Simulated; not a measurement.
# PdAu: how the free axis answers a strain

PdAu, R-3m, a = 2.822 Å, c = 13.698 Å. The structure is a Materials Project entry; whether it is the stable form wasn't checked. The program: PBEsol, PAW, 420 eV, Γ-centred 15×15×4 mesh on 6 atoms, Gaussian smearing 0.10 eV; no spin polarisation. Series: biaxial strain in the a-b plane, c and atoms relaxed; x is the strain in per cent. y is the change of c in per cent of 13.698 Å.

```
x (%) y (%)
 -4.0      ?
 -2.0   2.09
  0.0   0.00
  2.0  -1.95
  4.0  -3.86
```

Fit y = c1 x + c2 x² to the other rows, say what c1 measures, and predict the missing y.

Least squares on the rows shown. y = −1.015 x + 0.01295 x². With no stress along c, c1 = −2C13/C33 = -1.015. At x = -4.0 the fit asked for gives 4.27 %. The run gave 4.28 %, so the fit is 0.01 % too low, within the rms miss on the fitted rows (0.02 %). The form still works here, 33 % of the fitted range beyond its end.

Spin–orbit coupling is left out, which can shift energies with elements as heavy as these.

Wall-clock times with 6 atoms in the input, where recorded: PBEsol single point, 31 s; PBEsol cell relaxation (4 runs), 1.9 to 2.4 min each. They ran on one thread (processor not recorded). Each time covers all that its run computed. The program was a development build.
